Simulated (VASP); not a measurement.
**WO3 in VASP: the effect of strain**

Crystal: WO3.

```
W O
1.0
     5.09098    0.00000    0.00000
     0.00000    5.30310    0.00000
     0.00000    0.00000    3.93480
W O
2 6
Direct
  0.00000 0.50000 0.06640
  0.50000 0.00000 0.93360
  0.00000 0.50000 0.50600
  0.50000 0.00000 0.49400
  0.25000 0.25000 0.00000
  0.75000 0.25000 0.00000
  0.75000 0.75000 0.00000
  0.25000 0.75000 0.00000
```

The cell isn't the ideal one: strain = -0.04.

Alike in all runs:

```yaml
Program: VASP 6.6.1
Task: single point
Functional: PBE
Potentials_or_basis: VASP PAW PBE potentials, release 64 (W_sv, O)
Cutoff: 520 eV
k_mesh: 4 × 4 × 5
Occupations: fermi-dirac, width 0.05 eV
Spin: no spin polarisation
Strain_kind: uniaxial_x
Further_INCAR_settings: ALGO = Normal; EDIFF = 1e-06
```

| strain | gap on the mesh (eV) | pressure (GPa) | largest force (eV/Å) |
| --- | --- | --- | --- |
| -0.04 | 0.67 | 21.3 | 1.71 |
| -0.02 | 0.65 | 15.1 | 1.62 |
| -0.01 | 0.64 | 12.3 | 1.58 |
| 0 | 0.62 | 9.6 | 1.54 |
| 0.01 | 0.60 | 7.0 | 1.50 |
| 0.02 | ? | ? | ? |
| 0.04 | 0.51 | 0.2 | 1.69 |

**Question.** What does the run with strain 0.02 give?

**Answer.** gap on the mesh 0.57 eV; pressure 4.6 GPa; largest force 1.47 eV/Å.

Worked out: A parabola through the other rows of the gap on the mesh, of slope -2.76 eV per unit of strain there, gives 0.57 eV, against the run's 0.57. A parabola through the other rows of the pressure, of slope -234 GPa per unit of strain there, gives 4.6 GPa, against the run's 4.6. The largest force follows no smooth curve through the other rows.

Caveats: spin-orbit coupling is left out, which moves the levels of the heavy elements; an odd mesh through Γ misses points on the zone boundary, where band edges often lie; the cell was measured hot, at 1200 K; forces of over 1 eV/Å show positions far from the minimum, so gaps and moduli don't describe the material at rest.

Time and hardware: 7 timed runs behind this (PBE single point; inputs of 8 atoms) took 59 s to 1.7 min of wall time each (median 91 s), on one MPI rank of Intel Xeon Platinum 8259CL (Skylake/Cascade Lake). Launch command: `mpirun -np 1 vasp_std > vasp.out`. The hosts were shared with other jobs, which can slow a run.
